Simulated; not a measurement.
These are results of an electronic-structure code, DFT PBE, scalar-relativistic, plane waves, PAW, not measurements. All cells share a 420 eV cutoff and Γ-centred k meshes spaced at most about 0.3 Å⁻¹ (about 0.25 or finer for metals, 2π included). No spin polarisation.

Each guess is relaxed in cell and atoms at zero pressure, on a coarse mesh first where it starts far from rest and then on a converged one. The steps can't lower the symmetry of the start, but it can rise. Energies are static (0 K, no zero-point motion).

This guess for SnTe isn't its lowest structure:

```
CELL_PARAMETERS angstrom
3.61896 0.00000 0.00000
0.00000 3.61896 0.00000
0.00000 0.00000 4.85146
ATOMIC_POSITIONS crystal
Sn 0.00000 0.00000 0.50000
Te 0.00000 0.00000 0.00000
```

Question: Where does the relaxation end?

Answer: P4/mmm at 31.8 Å³/atom → P4/mmm at 31.5 Å³/atom. Conventional cell: a = 3.146 Å, c = 6.354 Å. Sn has 4 Sn at 3.15 Å and 2 Te at 3.18 Å; Te has 4 Te at 3.15 Å and 2 Sn at 3.18 Å.

```cif
data_structure
_symmetry_space_group_name_H-M 'P4/mmm'
_symmetry_Int_Tables_number 123
_cell_length_a 3.1463
_cell_length_b 3.1463
_cell_length_c 6.3540
_cell_angle_alpha 90.000
_cell_angle_beta 90.000
_cell_angle_gamma 90.000
_cell_volume 62.90
loop_
_atom_site_label
_atom_site_type_symbol
_atom_site_symmetry_multiplicity
_atom_site_Wyckoff_symbol
_atom_site_fract_x
_atom_site_fract_y
_atom_site_fract_z
_atom_site_occupancy
Sn1 Sn 1 b 0.00000 0.00000 0.50000 1
Te1 Te 1 a 0.00000 0.00000 0.00000 1
```

Question: How far does this end lie above the lowest form of SnTe relaxed in the same way, and what is that form?

Answer: It lies 260 meV/atom above the lowest of the 14 forms computed, a structure that the Crystallography Open Database (COD) lists, of the rock salt type. Space group Fm-3m (No. 225), cubic, a = 6.410 Å. Sn is surrounded by 6 Te at 3.20 Å; around Te lie 6 Sn at 3.20 Å. That form has 32.9 Å³/atom and a gap of 0.05 eV on its mesh; the guess's end has none. Counting Te atoms around Sn (those within 1.25 times the shortest such distance or 1.15 times the sum of covalent radii), the guess's end has Sn 2 and the lowest form has Sn 6.

Spin–orbit coupling, which can matter for Te, is left out. Some structure types and database cells were kept out of the candidates from the start, so a known form may be missing.
